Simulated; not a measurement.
## Bands of MnRh

```xyz
2
Lattice="2.7789 0.0000 0.0000 0.0000 2.7789 0.0000 0.0000 0.0000 3.5600" Properties=species:S:1:pos:R:3 pbc="T T T"
Mn    0.0000    0.0000    0.0000
Rh    1.3895    1.3895    1.7800
```

Atom numbers follow the list: Mn1, Rh2.

The cell comes from COD entry 1538826, which wasn't checked; take it as a given geometry.

The magnetic state is the one reached from the start moments; no search over orders was made, so it needn't be the ground state.

These are results of an electronic-structure code, DFT, PBE, all-electron LAPW, scalar-relativistic, not measurements.

The runs use a Γ-centred 13×13×10 k mesh, Fermi–Dirac smearing of 0.03 eV, basis error target 0.5 meV/atom, spin-polarised from start moments Mn1 4 μB, ending with a cell moment of 3.39 μB.

Points in fractions of the reciprocal vectors of this cell: Γ (0, 0, 0), X (0, 0.5, 0), M (0.5, 0.5, 0), Z (0, 0, 0.5), R (0, 0.5, 0.5), A (0.5, 0.5, 0.5). The path joins them by straight lines in the order Γ–X–M–Γ–Z–R–A–Z–X; legs that retrace an earlier one aren't tabulated. Energies are in eV from the Fermi level.

(1) List the spin-up levels at A between -8 and 6 eV.

(2) List the spin-down levels at A between -8 and 6 eV.

(3) List the spin-up levels at R between -8 and 6 eV.

(4) What is the band gap?

Answers

(1) -4.62, -3.81 (×2), -3.67, -2.93 (×2), -1.57, -0.77, -0.71, 0.78.

(2) -4.56, -3.72 (×2), -1.53, -0.81 (×2), -0.57, 0.94, 2.01, 2.93.

(3) -5.68, -5.11, -3.05, -3.05, -2.38, -2.26, -0.71, -0.12, 0.22, 0.24, 0.39, 0.40.

(4) none: bands cross the Fermi level, a metal.

Timing: the run behind this (2 atoms in its input) took 1.9 min of wall time on one thread of Intel Xeon Platinum 8559C (Emerald Rapids). The command was `dft run input.yaml --threads 1 --pin off --max-ram 3072MiB --backend cpu --events-out ev --progress --plain --runs-dir out`. The host was shared, so the time is rough. The program was a development build.
